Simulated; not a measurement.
**Notes on TlAgI2**

```xyz
8
Lattice="-4.1285 4.1285 3.7919 4.1285 -4.1285 3.7919 4.1285 4.1285 -3.7919" Properties=species:S:1:pos:R:3 pbc="T T T"
I     1.5028    5.6313    0.0000
I     2.6257    1.5028    0.0000
I     2.6257   -1.5028    3.7919
I     1.5028    2.6257    3.7919
Tl    0.0000    0.0000    1.8959
Tl    0.0000    0.0000    5.6878
Ag    4.1285    0.0000    1.8959
Ag    0.0000    4.1285    1.8959
```

The numbers come from plane-wave PAW DFT: PBE, no spin polarisation, 420 eV, 5×5×5 Γ-centred k points, gaussian occupations (width 0.0169 eV). Nothing was relaxed.

**Electronic structure.** The gap is 1.34 eV, direct at the points sampled.
**Charges.** Bader charges in e: Tl +0.56, Ag +0.27, I -0.42. In the mean Tl gives up most and I takes most.
**Stress.** The pressure is 2.2 GPa (compression positive), so with the atoms held at these fractions the cell would first expand.
**Formation energy.** -0.43 eV an atom against the elements' usual phases (free molecules for gases, crystals otherwise, with no correction for O₂ or N₂), so it is bound against them; other compounds may still compete. Relaxing would lower it.
**Contacts.** I–Ag at 2.85 Å: least valence density 0.30 e/Å³ and ELF 0.25 there. Tl–I at 3.57 Å: least valence density 0.10 e/Å³ and ELF 0.12 there, a closed-shell (ionic or weak) contact. Tl–Tl at 3.79 Å: least valence density 0.05 e/Å³ and ELF 0.04 there, a closed-shell (ionic or weak) contact. Both are smooth PAW fields, read partly inside the augmentation spheres.
**Band edges.** Within 0.7 eV of the edges, the states project mainly on I p (72 %) and Ag d (21 %) below the gap and on Tl p (73 %) and I p (12 %) above it.
**Forces.** The largest is on I1 (and as large on other atoms): 0.07 eV/Å, components (0.05, 0.05, 0.00). It makes 138° with the line to a nearest neighbour, Ag8 at 2.85 Å, pointing away from it.

Origin: a database entry at a rescaled volume. Caveats: no spin-orbit coupling, which can shift this gap by tenths of an eV; the mesh misses a band edge that the path finds.

Run time: the run behind this (8 atoms in its input) took 1.7 min (wall time) on one thread (processor not recorded). The program was a development build.
